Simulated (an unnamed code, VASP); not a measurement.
## Two plane-wave programs on CdO (Monteponite)

```
Cd O
1.0
     0.00000    2.34950    2.34950
     2.34950    0.00000    2.34950
     2.34950    2.34950    0.00000
Cd O
1 1
Cartesian
  0.0000 0.0000 0.0000
  2.3495 2.3495 2.3495
```

Alike in both runs: task single point; functional PBE; k mesh 10 × 10 × 10; occupations gaussian, width 0.014 eV; no spin polarisation.

|  | VASP | unnamed code |
| --- | --- | --- |
| version | VASP 6.6.1 | unnamed code |
| potentials or method | VASP PAW PBE potentials, release 64 (Cd, O) | unnamed-code PAW |
| plane-wave cutoff (eV) | 520 | 420 |
| valence electrons in the cell | 18 | 26 |

VASP gave:

```
gap on the k mesh at the Fermi level (eV) : none
pressure (GPa)                            : 7.6
```

Question: Which values does the unnamed code return?

Answer: gap on the k mesh at the Fermi level (eV): none; pressure (GPa): 6.1.

A gap of «none» marks a metal or a gap that the smearing closes. The two sets of potentials don't hold the same shells in valence.

Caveats: this crystal is a semiconductor, whose small gap the functional closes, so the metal is an error of the method; the pressure holds a Pulay correction of +0.5 GPa for the finite cutoff (unnamed code).

Cost of the runs:

- unnamed code: 0.74 s of wall time on 2 threads of an Arm Neoverse V1, started by `dft run input.yaml --threads 2 --pin off --max-ram 5632MiB --backend cpu --events-out ev --progress --plain --runs-dir out`.

Each time is that of a single run on a shared host, so it is rough. A run may also have computed things that aren't shown. The unnamed code was a development build. These times show the scale of the cost.
